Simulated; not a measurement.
All numbers below come from an electronic-structure code, DFT r2SCAN, scalar-relativistic, plane waves, PAW. All cells share a 500 eV cutoff and Γ-centred k meshes spaced at most 0.3 Å⁻¹ (0.19 for metals, 2π included).

These are static lattice energies at zero pressure. Larger cells and other orderings weren't all tried, so the list isn't exhaustive. No run is spin-polarised.

Which is lower for ScF3, the ReO3 or the A15 structure, and by how much?

The ReO3 structure, by 563 meV/atom. It takes 16.4 Å³/atom against 9.3.

Run times: 5 of the runs behind this (r2SCAN cell relaxation) took 8.8 to 45 s of wall time each (median 18 s), on 1 to 2 threads of Arm Neoverse V1 or Arm Neoverse V2. Shared hosts; development build.
